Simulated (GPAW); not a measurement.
**InAs: single point with PBE**

Crystal: InAs.

```
In As
1.0
     4.31140    0.00000    0.00000
    -2.15570    3.73378    0.00000
     0.00000    0.00000    7.08879
In As
2 2
Cartesian
  0.0000 2.4892 0.0042
  2.1557 1.2446 3.5486
  0.0000 2.4892 2.6577
  2.1557 1.2446 6.2021
```

Measurements of this composition are mostly on another form, of space group No. 216.

```json
{
  "Program": "GPAW 26.7.0",
  "Task": "single point",
  "Functional": "PBE",
  "Potentials or basis": "GPAW PAW data sets (gpaw-data 1.2.1)",
  "Cutoff": "600 eV",
  "Basis": "pw",
  "k mesh": "9 × 9 × 5",
  "Occupations": "fermi-dirac, width 0.05 eV",
  "Spin": "no spin polarisation",
  "Maxiter": "50"
}
```

The pressure is 1.7 GPa and the largest force is 0.004 eV/Å. The band gap on the k mesh is none (metal or under the smearing width).

Forces in eV/Å, atoms in the order of the input:
```
In   0.000  0.000  0.004
In   0.000  0.000  0.004
As   0.000  0.000 -0.004
As   0.000  0.000 -0.004
```

Levels at points of the mesh, in eV from the Fermi level:
```
           k point  band 15  band 16  band 17  band 18  band 19  band 20  band 21  band 22
(0.00, 0.00, 0.00)    -1.06    -0.38    -0.14    -0.04    -0.04     0.63     3.68     3.68
```

It took 99 s on 1 thread of Arm Neoverse V1, on a shared host, peak memory 0.3 GiB.

Caveat: this crystal is a semiconductor, whose small gap the functional closes, so the metal is an error of the method.
